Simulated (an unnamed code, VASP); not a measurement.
# AlGaN2: VASP beside the unnamed code

INCAR

```
SYSTEM = AlGaN2
PREC = Accurate ; ENCUT = 520
EDIFF = 1E-6 ; ISMEAR = 0
SIGMA = 0.1 ; LREAL = .FALSE.
LASPH = .TRUE. ; NELM = 100
ALGO = Normal ; ISIF = 2
LWAVE = .FALSE. ; LCHARG = .TRUE.
GGA = PE ; LELF = .TRUE.
LVHAR = .TRUE. ; NBANDS = 21
```

File KPOINTS:

```
Automatic mesh
0
G
  6 6 4
  0 0 0
```

Contents of POSCAR:

```
AlGaN2
1.0
    3.1452826441      0.0000000000      0.0000000000
   -1.5726413220      2.7238946718      0.0000000000
    0.0000000000      0.0000000000      5.0968937300
Al Ga N
1 1 2
Direct
    0.0000000000      0.0000000000      0.9992637700
    0.6666666700      0.3333333300      0.4971742100
    0.6666666700      0.3333333300      0.1118036400
    0.0000000000      0.0000000000      0.6281583900
```

Input for the unnamed code:

```yaml
crystal:
  lattice:
    - [3.1452826441, 0.0, 0.0]
    - [-1.572641322, 2.7238946718, 0.0]
    - [0.0, 0.0, 5.09689373]
  atoms:
    - { symbol: Al, position: [0.0, 0.0, 0.99926377] }
    - { symbol: Ga, position: [0.66666667, 0.33333333, 0.49717421] }
    - { symbol: "N", position: [0.66666667, 0.33333333, 0.11180364] }
    - { symbol: "N", position: [0.0, 0.0, 0.62815839] }
basis:
  ecutwfc: 420
kpoints:
  mp_grid: { grid: [6, 6, 4] }
hamiltonian:
  xc: pbe
scf:
  occupations: { method: gaussian, width: 0.1 }
output:
  forces: true
  stress: true
  eigenvalues: true
```

The cell comes from a database or a generator and needn't be the stable form of this composition.

Alike in both runs: task single point; functional PBE; k mesh 6 × 6 × 4; occupations gaussian, width 0.1 eV; no spin polarisation.

|  | VASP | unnamed code |
| --- | --- | --- |
| version | VASP 6.6.1 | unnamed code |
| potentials or method | VASP PAW PBE potentials, release 64 (Al, Ga_d, N) | scalar-relativistic, plane waves, PAW |
| plane-wave cutoff (eV) | 520 | 420 |
| valence electrons in the cell | 26 | 26 |

The unnamed code gave:

```
gap on the k mesh at the Fermi level (eV)       : 2.87
least direct gap on the mesh (eV)               : 2.87
pressure (GPa)                                  : 5.0
largest component of the traceless stress (GPa) : 0.02
rms of the force components (eV/Å)              : 0.010
```

Estimate VASP's values.

gap on the k mesh at the Fermi level (eV): 2.88; least direct gap on the mesh (eV): 2.88; pressure (GPa): 4.9; largest component of the traceless stress (GPa): 0.08; rms of the force components (eV/Å): 0.014.

Atom by atom the forces differ by 0.006 eV/Å (rms over components).

How long it took:

|  | VASP | unnamed code |
| --- | --- | --- |
| wall time | not given | 1.2 s |
| run on | 1 core | 4 threads |
| processor | Intel Xeon Platinum 8175M (Skylake/Cascade Lake) | Intel Xeon at 2.6 GHz (Ice Lake) |
| launch command | `mpirun -np 1 vasp_std > vasp.out` | `dft run input.yaml --threads 4 --pin off --max-ram 8192MiB --backend cpu --events-out ev --progress --plain --runs-dir out` |

Each time is that of a single run on a shared host, so it is rough. A run may also have computed things that aren't shown. The unnamed code was a development build. These times show the scale of the cost.
